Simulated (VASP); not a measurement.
# SbPt (P6_3/mmc) in VASP: electric field gradients with PBE

Aim: the electric field gradients of SbPt with PBE.

All numbers are computed with VASP 6.6.1; they aren't measurements. Logs are shortened: lines on timing, memory, paths and dates and some standing lists are left out, and cuts for length are marked.

## Step 1: The crystal as given

The structure is hexagonal, space group P6_3/mmc (No. 194). The conventional cell has a = 4.130 Å, b = 4.130 Å, c = 5.472 Å, α = 90.00°, β = 90.00°, γ = 120.00°. Sb (site symmetry -6m2) is surrounded by 6 Pt at 2.75 Å. Pt (site symmetry -3m) is surrounded by 2 Pt at 2.74 Å and 6 Sb at 2.75 Å.

## Step 2: Electric field gradients, PBE

INCAR

```
ALGO     = Fast           # electronic algorithm
EDIFF    = 1E-8           # SCF threshold, eV
ENCUT    = 520            # plane-wave cutoff, eV
GGA      = PE             # functional
ISIF     = 2              # what is computed and relaxed
ISMEAR   = -1             # smearing method
LASPH    = T              # aspherical terms in the spheres
LCHARG   = F              # write CHGCAR
LEFG     = T            
LREAL    = F              # projectors in reciprocal space
LWAVE    = F              # write WAVECAR
NBANDS   = 23             # bands
NELM     = 100            # most SCF steps
PREC     = Accurate       # precision mode
SIGMA    = 0.05           # smearing width, eV
```

KPOINTS

```
k-points
0
Gamma
  10 10 7
```

POSCAR

```
SbPt
1.0
    4.1299978706      0.0000000000      0.0000000000
   -2.0649989353      3.5766830735      0.0000000000
    0.0000000000      0.0000000000      5.4720000000
Sb Pt
2 2
Direct
    0.3333333333      0.6666666667      0.2500000000
    0.6666666667      0.3333333333      0.7500000000
    0.0000000000      0.0000000000      0.0000000000
    0.0000000000      0.0000000000      0.5000000000
```

Potentials or basis: VASP PAW PBE potentials, release 64 (Sb, Pt).

The run is started by

```
$ cat potpaw_PBE.64/Sb/POTCAR potpaw_PBE.64/Pt/POTCAR > POTCAR
$ mpirun -np 1 vasp_std > vasp.out
```

OUTCAR:

```text
EDIFF = 1E-8
   ENCUT = 520
   GGA = PE
   ISIF = 2
   ISMEAR = -1
   LASPH = T
   LREAL = F
   NELM = 100
   PREC = Accurate

 ion  position               nearest neighbor table
   1  0.333  0.667  0.250-   3 2.75   4 2.75   3 2.75   4 2.75   3 2.75   4 2.75   2 3.63   2 3.63
                             2 3.63   2 3.63   2 3.63   2 3.63
   2  0.667  0.333  0.750-   3 2.75   4 2.75   3 2.75   4 2.75   3 2.75   4 2.75   1 3.63   1 3.63
                             1 3.63   1 3.63   1 3.63   1 3.63
   3  0.000  0.000  0.000-   4 2.74   4 2.74   1 2.75   2 2.75   1 2.75   2 2.75   2 2.75   1 2.75

   4  0.000  0.000  0.500-   3 2.74   3 2.74   1 2.75   2 2.75   1 2.75   2 2.75   2 2.75   1 2.75

  LATTYP: Found a hexagonal cell.
 ALAT       =     4.1299978706
 C/A-ratio  =     1.3249401504

  Lattice vectors:

 A1 = (   4.1299978706,   0.0000000000,   0.0000000000)
 A2 = (  -2.0649989353,   3.5766830735,   0.0000000000)
 A3 = (   0.0000000000,   0.0000000000,   5.4720000000)

Analysis of symmetry for initial positions (statically):
=====================================================================
 Subroutine PRICEL returns:
 Original cell was already a primitive cell.

 Routine SETGRP: Setting up the symmetry group for a
 hexagonal supercell.

 Subroutine GETGRP returns: Found 24 space group operations
 (whereof 12 operations were pure point group operations)
 out of a pool of 24 trial point group operations.

The static configuration has the point symmetry D_3d.
 The point group associated with its full space group is D_6h.

Analysis of symmetry for dynamics (positions and initial velocities):
=====================================================================
 Subroutine PRICEL returns:
 Original cell was already a primitive cell.

 Routine SETGRP: Setting up the symmetry group for a
 hexagonal supercell.

 Subroutine GETGRP returns: Found 24 space group operations
 (whereof 12 operations were pure point group operations)
 out of a pool of 24 trial point group operations.

The dynamic configuration has the point symmetry D_3d.
 The point group associated with its full space group is D_6h.

 Subroutine INISYM returns: Found 24 space group operations
 (whereof 12 operations are pure point group operations),
 and found     1 'primitive' translations

----------------------------------------------------------------------------------------

                                     Primitive cell

  volume of cell :      80.8307

  direct lattice vectors                    reciprocal lattice vectors
     4.129997871  0.000000000  0.000000000     0.242130875  0.139794326  0.000000000
    -2.064998935  3.576683073  0.000000000     0.000000000  0.279588652  0.000000000
     0.000000000  0.000000000  5.472000000     0.000000000  0.000000000  0.182748538

  length of vectors
     4.129997871  4.129997871  5.472000000     0.279588652  0.279588652  0.182748538

  position of ions in fractional coordinates (direct lattice)
     0.333333333  0.666666667  0.250000000
     0.666666667  0.333333333  0.750000000
     0.000000000  0.000000000  0.000000000
     0.000000000  0.000000000  0.500000000

  ion indices of the primitive-cell ions
   primitive index   ion index
                 1           1
                 2           2
                 3           3
                 4           4

----------------------------------------------------------------------------------------

 KPOINTS: k-points

Automatic generation of k-mesh.
 Grid dimensions read from file:
 generate k-points for:   10   10    7

 Generating k-lattice:

[... 45 lines left out ...]
   total plane-waves  NPLWV =  43008
   dimension x,y,z NGX =    32 NGY =   32 NGZ =   42
   dimension x,y,z NGXF=    64 NGYF=   64 NGZF=   84
   ions per type =               2   2
   NGX,Y,Z   is equivalent  to a cutoff of  12.88, 12.88, 12.76 a.u.
   NGXF,Y,Z  is equivalent  to a cutoff of  25.76, 25.76, 25.52 a.u.
 SYSTEM =  unknown system
   PREC   = accura    normal or accurate (medium, high low for compatibility)
   ISTART =      0    job   : 0-new  1-cont  2-samecut
   ICHARG =      2    charge: 1-file 2-atom 10-const
   ISPIN  =      1    spin polarized calculation?
   LNONCOLLINEAR =      F non collinear calculations
   LSORBIT =      F    spin-orbit coupling
   LASPH  =      T    aspherical Exc in radial PAW
   ENCUT  =  520.0 eV  38.22 Ry    6.18 a.u.   7.68  7.68 10.17*2*pi/ulx,y,z
   NELM   =    100;   NELMIN=  2; NELMDL= -5     # of ELM steps
   EDIFF  = 0.1E-07   stopping-criterion for ELM
   LREAL  =      F    real-space projection
   EDIFFG = 0.1E-06   stopping-criterion for IOM
   NSW    =      0    number of steps for IOM
   IBRION =     -1    ionic relax: 0-MD 1-quasi-New 2-CG
   NFREE  =      0    steps in history (QN), initial steepest desc. (CG)
   ISIF   =      2    stress and relaxation
   ISYM   =      2    0-nonsym 1-usesym 2-fastsym
   POTIM  = 0.5000    time-step for ionic-motion
   TEBEG  =    0.0;   TEEND  =   0.0 temperature during run
   PSTRESS=    0.0 pullay stress
   NELECT =      30.0000    total number of electrons
   NUPDOWN=      -1.0000    fix difference up-down
   EMIN   =  10.00;   EMAX   =-10.00  energy-range for DOS
   EFERMI =   0.00;   METHOD = LEGACY
   ISMEAR =    -1;   SIGMA  =   0.05  broadening in eV -4-tet -1-fermi 0-gaus
   EFERMI_NEDOS =   21; number of points for ismear=-14 and -15
   IALGO  =     68    algorithm
   IMIX   =      4    mixing-type and parameters
     AMIX     =   0.40;   BMIX     =  1.00
     AMIX_MAG =   1.60;   BMIX_MAG =  1.00
  volume/ion in A,a.u.               =      20.21       136.37
  Fermi-wavevector in a.u.,A,eV,Ry     =   1.176494  2.223252 18.832349  1.384139
  Thomas-Fermi vector in A             =   2.312857
   LORBIT       =      0    0 simple, 1 ext, 2 COOP (PROOUT), +10 PAW based schemes
   GGA     = PE    functional components
   LHFCALC =     F    Hartree Fock is set to
   AEXX    =    0.0000 exact exchange contribution
   IVDW    =     0    specifies the selected vdW correction
   LEPSILON=     F    determine dielectric tensor
   LRPA    =     F    only Hartree local field effects (RPA)
 non-spin polarized calculation
 RMM-DIIS sequential band-by-band and
  energy-cutoff  :      520.00
  volume of cell :       80.83
 maximum number of plane-waves:      2211
 NGX is ok and might be reduce to    32
   NGX = 15   NGY = 15   NGZ = 21

 number of electron      29.9999999 magnetization

 Free energy of the ion-electron system (eV)
  ---------------------------------------------------
  ext. energy  EPLUGINS =         0.00000000
  ---------------------------------------------------
  free energy    TOTEN  =       -22.02126581 eV

  energy without entropy =      -22.00771469  energy(sigma->0) =      -22.01449025

 E-fermi :  10.2612     XC(G=0): -11.4687

 val. band max:       10.2390317763   @ k =   0.2000   0.1000   0.0000
 cond. band min:      10.2886510172   @ k =   0.3000   0.3000   0.0000
 fundamental gap:      0.0496192409
 Fermi energy:        10.2611824124

 k-point     1 :       0.0000    0.0000    0.0000
  band No.  band energies     occupation
      1      -2.7290      2.00000
      2       1.2284      2.00000
      3       3.1778      2.00000
      4       4.1856      2.00000
      5       4.1856      2.00000
      6       4.2796      2.00000
[... 613 lines left out ...]
     22      18.0665      0.00000
     23      18.9269      0.00000

 [... further k-points ...]

------------------------ aborting loop because EDIFF is reached ----------------------------------------

  FORCE on cell =-STRESS in cart. coord.  units (eV):
  Direction    XX          YY          ZZ          XY          YZ          ZX
  --------------------------------------------------------------------------------------
  -------------------------------------------------------------------------------------
  Total        4.1421193      4.1421193      4.1523319      0.0000000     -0.0000000      0.0000000
  in kB       82.1025817     82.1025817     82.3050090      0.0000000     -0.0000000      0.0000000
  external PRESSURE =      82.1700574 kB  Pullay stress =       0.0000000 kB

 VOLUME and BASIS-vectors are now :
 -----------------------------------------------------------------------------
  energy-cutoff  :      520.00
  volume of cell :       80.83
      direct lattice vectors                 reciprocal lattice vectors
     4.129997871  0.000000000  0.000000000     0.242130875  0.139794326  0.000000000
    -2.064998935  3.576683073  0.000000000     0.000000000  0.279588652  0.000000000
     0.000000000  0.000000000  5.472000000     0.000000000  0.000000000  0.182748538

 POSITION                                       TOTAL-FORCE (eV/Angst)
 -----------------------------------------------------------------------------------
     -0.00000      2.38446      1.36800        -0.000000      0.000000      0.000000
      2.06500      1.19223      4.10400         0.000000      0.000000      0.000000
      0.00000      0.00000      0.00000        -0.000000      0.000000      0.000000
      0.00000      0.00000      2.73600        -0.000000      0.000000      0.000000
 -----------------------------------------------------------------------------------
    total drift:                               -0.000000      0.000000      0.000000

  FREE ENERGIE OF THE ION-ELECTRON SYSTEM (eV)
  ---------------------------------------------------
  free  energy   TOTEN  =       -22.0212658143 eV

  energy  without entropy=      -22.0077146878  energy(sigma->0) =      -22.01449025

 Electric field gradients (V/A^2)
---------------------------------------------------------------------
 ion       V_xx      V_yy      V_zz      V_xy      V_xz      V_yz
---------------------------------------------------------------------
   1      -8.239    -8.239    16.477    -0.000    -0.000     0.000
   2      -8.239    -8.239    16.477    -0.000     0.000    -0.000
   3      60.453    60.452  -120.905    -0.000    -0.000     0.000
   4      60.453    60.452  -120.905    -0.000     0.000    -0.000
---------------------------------------------------------------------

 Electric field gradients after diagonalization (V/A^2)
 (convention: |V_zz| > |V_xx| > |V_yy|)
----------------------------------------------------------------------
 ion       V_xx      V_yy      V_zz     asymmetry (V_yy - V_xx)/ V_zz
----------------------------------------------------------------------
   1      -8.239    -8.238    16.477       0.000
   2      -8.239    -8.238    16.477       0.000
   3      60.453    60.452  -120.905       0.000
   4      60.453    60.452  -120.905       0.000
----------------------------------------------------------------------

           NMR quadrupolar parameters

 Cq : quadrupolar parameter    Cq=e*Q*V_zz/h
 eta: asymmetry parameters     (V_yy - V_xx)/ V_zz
 Q  : nuclear electric quadrupole moment in mb (millibarn)
----------------------------------------------------------------------
 ion       Cq(MHz)       eta       Q (mb)
----------------------------------------------------------------------
   1       0.040       0.000       1.000
   2       0.040       0.000       1.000
   3      -0.292       0.000       1.000
   4      -0.292       0.000       1.000
----------------------------------------------------------------------
```

It took 2.4 min on 1 thread of AMD EPYC 7R13 (Zen 3), shared host; peak memory 0.23 GiB.

What came out:

- Free energy: -22.0213 eV
- Pressure: 8.2 GPa
- Band gap on the k mesh: none (metal or under the smearing width)

Levels at points of the mesh, in eV from the Fermi level:
```
           k point  band 13  band 14  band 15  band 16  band 17  band 18
(0.00, 0.00, 0.00)    -0.11    -0.11     0.73     2.33     2.40     3.61
(0.50, 0.00, 0.00)    -2.76    -2.38    -2.20    -0.62     1.90     4.27
```

Electric field gradients, principal values (V/Å²):
```csv
atom,Vxx,Vyy,Vzz
1 Sb,-8.238,-8.239,16.477
2 Sb,-8.238,-8.239,16.477
3 Pt,60.452,60.453,-120.905
4 Pt,60.452,60.453,-120.905
```
